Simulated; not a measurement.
**InGaAs$_{2}$ (P-4m2)**

Method: DFT PBE, scalar-relativistic, plane waves, PAW.

Cutoff 420 eV; k points 10×10×8 on the computed 4-atom cell (Γ-centred); Gaussian smearing, width 0.10 eV; no spin polarisation.

The structure is relaxed at this level of theory with its symmetry kept. Whether it is the stable form of this composition wasn't checked.

```
In Ga As
1.0
     4.20908    0.00000    0.00000
     0.00000    4.20908    0.00000
     0.00000    0.00000    5.99974
In Ga As
1 1 2
Direct
  0.00000 0.00000 0.50000
  0.50000 0.50000 0.00000
  0.50000 0.00000 0.76927
  0.00000 0.50000 0.23073
```

| Quantity | Value |
| --- | --- |
| Space group | P-4m2 (No. 115) |
| Volume per atom | 179.3 bohr³ |
| Formation energy from the elements' standard states (uncorrected) | -0.278 eV/atom |
| Kohn–Sham band gap | zero, with almost no states at the Fermi level |
| Density of states at the Fermi level | 0.00 states/eV per cell (so small that it hangs on the mesh: a semimetal, or crossings between mesh points) |
| Löwdin character within 0.5 eV of the Fermi level | As 4p 82 %, In 5p 9 % |
| Bader charges (e) | In (1 in the cell) 0.72, Ga (1 in the cell) 0.68, As (2 in the cell) -0.70 |

Run times: 4 timed runs behind this took 16 to 59 s of wall time each, on one thread of AMD EPYC 9R45 (Zen 5), where recorded. Of these: PBE single point, 59 s. Launch command of the longest: `dft run input.yaml --threads 1 --pin off --max-ram 2560MiB --backend cpu --events-out ev --progress --plain --runs-dir out`. Some hosts were shared with other jobs. The program was a development build.
